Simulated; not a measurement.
Replacing Cl by Br in Cs$_{2}$NaYCl$_{6}$

```xyz
10
Lattice="0.0000 5.4450 5.4450 5.4450 0.0000 5.4450 5.4450 5.4450 0.0000" Properties=species:S:1:pos:R:3 pbc="T T T"
Cs    2.7225    2.7225    2.7225
Cs    8.1675    8.1675    8.1675
Y     0.0000    0.0000    0.0000
Cl    2.6561    5.4450    5.4450
Cl    5.4450    2.6561    5.4450
Cl    8.2340    5.4450    5.4450
Cl    5.4450    8.2340    5.4450
Cl    5.4450    5.4450    2.6561
Cl    5.4450    5.4450    8.2340
Na    5.4450    5.4450    5.4450
```

Method: r2SCAN, PAW datasets, plane waves to 500 eV, 4×4×4 Γ-centred mesh, cold occupations of width 0.074 eV. Spin: none. Single points at fixed atoms.

Now every Cl is replaced by Br on the same fractional sites, and the cell goes from 32.29 to 34.02 Å³ an atom (a = 7.835 Å, b = 7.835 Å, c = 7.835 Å, α = 60.00°, β = 60.00°, γ = 60.00°; 4×4×4 Γ-centred mesh, fermi-dirac occupations of width 0.100 eV).

What changes?

The runs give:

```tsv
quantity	Cs$_{2}$NaYCl$_{6}$	Cs2NaYBr6
gap on the mesh (eV)	5.58	4.84
pressure (GPa)	-1.0	2.2
```

Mean Bader charges in e: Cl -0.81 becomes Br -0.78; Cs +0.90 → +0.87, Y +2.19 → +2.06, Na +0.89 → +0.87. Br is less electronegative than Cl (Pauling 2.96 against 3.16); its site moves by +0.03 e an atom, and Y by -0.13. The gap on the mesh goes from 5.58 to 4.84 eV.

Origins: Cs2NaYCl6, a database entry at a slightly scaled volume; Cs2NaYBr6, a known structure type with other elements put in, at an estimated volume. An invented cell need not be a known compound.

Caveats: atoms and cells are not relaxed; pressure is positive in compression; a dash marks a value that doesn't apply or isn't given.

Timing: of two timed runs behind this (inputs of 10 atoms), the shorter took 68 s of wall time and the longer 2.9 min, on one thread (processor not recorded). The program was a development build.
